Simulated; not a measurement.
MnAlGe:

```
CELL_PARAMETERS angstrom
3.91400 0.00000 0.00000
0.00000 3.91400 0.00000
0.00000 0.00000 5.93300
ATOMIC_POSITIONS crystal
Ge 0.00000 0.50000 0.72000
Ge 0.50000 0.00000 0.28000
Mn 0.50000 0.50000 0.00000
Mn 0.00000 0.00000 0.00000
Al 0.00000 0.50000 0.27300
Al 0.50000 0.00000 0.72700
```

- Program: an electronic-structure code
- Task: relaxation of cell and atoms
- Functional: PBEsol
- Potentials or basis: built-in PAW
- Cutoff: 420 eV (not typed: the program's choice for these potentials)
- k mesh: 7 × 7 × 5
- Occupations: fermi-dirac, width 0.05 eV
- Spin: collinear spin, ferromagnetic start
- Starting moments: [0.0, 0.0, 4.0, 4.0, 0.0, 0.0] μB

At the start: volume 15.15 Å³/atom.

**Question.** Where does the relaxation end?

**Answer.** It ends after 6 steps and the volume is 14.38 Å³/atom (-5.1 %); space group P4/nmm (No. 129, to 0.05 Å); moment 3.42 μB per cell.

The path:
```csv
step,energy change (eV),largest force (eV/Å),volume (Å³)
1,0.0000,0.7586,90.89
2,-0.1545,0.5468,85.46
3,-0.1851,0.1026,86.15
4,-0.1867,0.0061,86.21
5,-0.1867,0.0018,86.25
6,-0.1856,0.0018,86.25
```

Final structure:
```xyz
6
Lattice="3.8520 0.0000 0.0000 0.0000 3.8520 0.0000 0.0000 0.0000 5.8129" Properties=species:S:1:pos:R:3 pbc="T T T"
Ge    0.0000    1.9260    4.2257
Ge    1.9260    0.0000    1.5872
Mn    1.9260    1.9260    0.0000
Mn    0.0000    0.0000    0.0000
Al    0.0000    1.9260    1.7033
Al    1.9260    0.0000    4.1096
```

Caveat: the plane-wave basis is chosen anew once the cell has moved, so the energies of steps on either side of that aren't comparable; the PAW data sets come from PBE, with cores solved anew for the run's functional, which leaves a small shift of forces and pressure.

Timing: the PBEsol cell relaxation behind this (6 atoms in its input) took 29 s on 2 threads of AMD EPYC 9R45 (Zen 5), with a peak memory of 0.61 GiB. Launch command: `dft run input.yaml --threads 2 --pin off --max-ram 5632MiB --backend cpu --events-out ev --progress --plain --runs-dir out`. The host was shared, and the program was a development build.
